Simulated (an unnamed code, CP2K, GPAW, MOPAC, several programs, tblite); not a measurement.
# What each method gives for HgBr (I4/mmm)

A 4-atom cell of HgBr started from a crystallographic database, relaxed with r2SCAN+rVV10 in the unnamed code, was computed with several methods. The symmetry is I4/mmm (No. 139, tetragonal); conventional cell a = 4.606 Å, c = 11.261 Å, 29.86 Å³ an atom. Hg has 1 Hg at 2.58 Å and 1 Br at 2.58 Å; Br has 1 Hg at 2.58 Å. Spin-unpolarised throughout; all numbers are computed.

```cif
data_structure
_symmetry_space_group_name_H-M 'I4/mmm'
_symmetry_Int_Tables_number 139
_cell_length_a 4.6057
_cell_length_b 4.6057
_cell_length_c 11.2609
_cell_angle_alpha 90.000
_cell_angle_beta 90.000
_cell_angle_gamma 90.000
_cell_volume 238.88
loop_
_atom_site_label
_atom_site_type_symbol
_atom_site_symmetry_multiplicity
_atom_site_Wyckoff_symbol
_atom_site_fract_x
_atom_site_fract_y
_atom_site_fract_z
_atom_site_occupancy
Hg1 Hg 4 e 0.00000 0.00000 0.11446 1
Br1 Br 4 e 0.00000 0.00000 0.34400 1
```

Gaps and times are for a single point on this cell; volume and bulk modulus come from each method's own relaxation or energy curve at fixed shape, which is too stiff where a cell has free coordinates or axes. Times are rough, from shared hosts (Arm Neoverse V1), and each method has its own mesh and cell size. A double dagger marks a value from a curve with shape and coordinates held. A star marks a curve whose lowest point is an end point. PM6 (MOPAC), PM7 (MOPAC), GFN1-xTB (tblite), GFN2-xTB (tblite) treat a cluster of cells at its zone centre, which samples few k points: where these miss a band edge, the gap comes out too large for that reason alone. Gaps from k meshes are read at a limited set of points (mesh, symmetry points, PBE's band edges), so each method's own least gap may be somewhat smaller. xTB and the PM methods were fitted mostly to molecules, and can miss a solid's gap by electronvolts. Minimal bases can be far off for gaps. Curves at held shape can't give the bulk modulus of a layered or molecular crystal, so none is listed. GLLB-SC's gap includes the derivative discontinuity. d marks a direct gap, i an indirect one (no mark: not told apart), a dash a value that wasn't computed or didn't pass its checks.

```
                              method              kind  gap (eV)  own volume (Å³/atom)  bulk modulus (GPa)  atoms computed  processor time
                   GFN1-xTB (tblite)     tight binding      2.38                31.35‡                   –              32               –
                   GFN2-xTB (tblite)     tight binding      2.54                     –                   –              32               –
light PBE (260 eV and a coarse mesh)  light plane-wave    1.84 i                     –                   –               4           2.6 s
                         PM7 (MOPAC)    semi-empirical      7.02                30.05‡                   –              32               –
                         PM6 (MOPAC)    semi-empirical      4.69                     –                   –              32               –
                                 PBE         semilocal    1.84 i                     –                   –               4            14 s
                      PBE/SZV (CP2K)       small basis    2.21 i                     –                   –               4               –
                              r2SCAN         semilocal    2.18 i                     –                   –               4            34 s
                     PBE/DZVP (CP2K)       small basis    1.80 i               32.52*‡                   –               4               –
                      GLLB-SC (GPAW)   model potential      2.94                     –                   –               4               –
```

Against r2SCAN (2.18 eV) and with closed or daggered gaps left aside, the nearest gap at the points sampled is that of PBE/SZV (CP2K) (+0.03 eV) and the farthest that of PM7 (MOPAC) (+4.84 eV). r2SCAN is only a yardstick of convenience: semilocal gaps usually lie below measured ones, which GLLB-SC and hybrids aim to mend.

Runs without a result: PBE/single zeta (GPAW) (single point).

Spin-orbit coupling is left out; in compounds of Pb, Bi, Tl or Hg it can lower a gap by up to about 1 eV, split its edges or invert the bands.
